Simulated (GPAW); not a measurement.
The system is FePbO3.

```
Pb Fe O
1.0
     3.94754    0.00000    0.00000
     0.00000    3.94754    0.00000
     0.00000    0.00000    3.94754
Pb Fe O
1 1 3
Cartesian
  0.0000 0.0000 0.0000
  1.9738 1.9738 1.9738
  0.0000 1.9738 1.9738
  1.9738 0.0000 1.9738
  1.9738 1.9738 0.0000
```

Measurements of this composition are mostly on another form, of space group No. 63.

Base run:

| Item | Value |
| --- | --- |
| Program | GPAW 26.7.0 |
| Functional | PBEsol |
| Potentials or basis | PAW data sets generated in the run's folder for this functional |
| Cutoff | 800 eV |
| Basis | pw |
| k mesh | 6 × 6 × 6 |
| Occupations | fermi-dirac, width 0.05 eV |
| Spin | collinear spin, ferromagnetic start |
| Starting moments | [0.0, 3.0, 0.0, 0.0, 0.0] μB |
| Hubbard terms | Fe d U = 2 eV |

Its results: pressure -9.3 GPa; net moment 4.07 μB per cell; site moments Pb +0.02; Fe +3.53; O +0.09 μB.

Task: The run is repeated on the same cell with these changes: hubbard terms from Fe d U = 2 eV to Fe d U = 3 eV. What comes out?

Result: Pressure -8.1 GPa; net moment 4.14 μB per cell; site moments Pb +0.01; Fe +3.71; O +0.07 μB.

Caveats: a cell with one magnetic atom can't hold antiferromagnetic order, which such compounds often take.

Not every run made on this cell is shown here.

Cost: of two timed runs behind this (PBEsol+U band structure; inputs of 5 atoms), the shorter needed 7.6 min of wall time and the longer 7.8 min, on one thread of Arm Neoverse V1. The hosts were shared, so the times are rough.
